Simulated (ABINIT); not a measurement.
Crystal: TlI.

```
Tl I
1.0
     4.19800    0.00000    0.00000
     0.00000    4.19800    0.00000
     0.00000    0.00000    4.19800
Tl I
1 1
Cartesian
  0.0000 0.0000 0.0000
  2.0990 2.0990 2.0990
```

Base run:

```yaml
Program: ABINIT 10.8.3 (patched build)
Functional: LDA
Potentials_or_basis: JTH PAW LDA v2.0
Cutoff: 599 eV
k_mesh: 6 × 6 × 6
Occupations: fermi-dirac, width 0.05 eV
Spin: no spin polarisation
```

Its results: band gap on the k mesh 1.46 eV, indirect (least direct gap 1.81 eV); pressure -2.2 GPa.

**Question.** The run is repeated on the same cell with these changes: functional from LDA to PBEsol; potentials or basis from JTH PAW LDA v2.0 to PseudoDojo NC SR PBEsol v0.4.1 standard; cutoff from 599 eV to 952 eV. What comes out?

**Answer.** Band gap on the k mesh 1.52 eV, indirect (least direct gap 1.87 eV); pressure -0.9 GPa.

Caveats: spin-orbit coupling is left out, which as a rule narrows the gap of such compounds by several tenths of an eV.

Not every run made on this cell is shown here.

Wall time of the runs with 2 atoms in the input: LDA band structure, 40 s; PBEsol band structure, 50 s. They ran on 4 MPI ranks of AMD EPYC 7R43 (Zen 3). Launch command: `mpirun --bind-to none -np 4 abinit run.abi > log 2>&1`. The times give a sense of scale, and aren't a controlled comparison. The hosts were shared, so the times are rough.
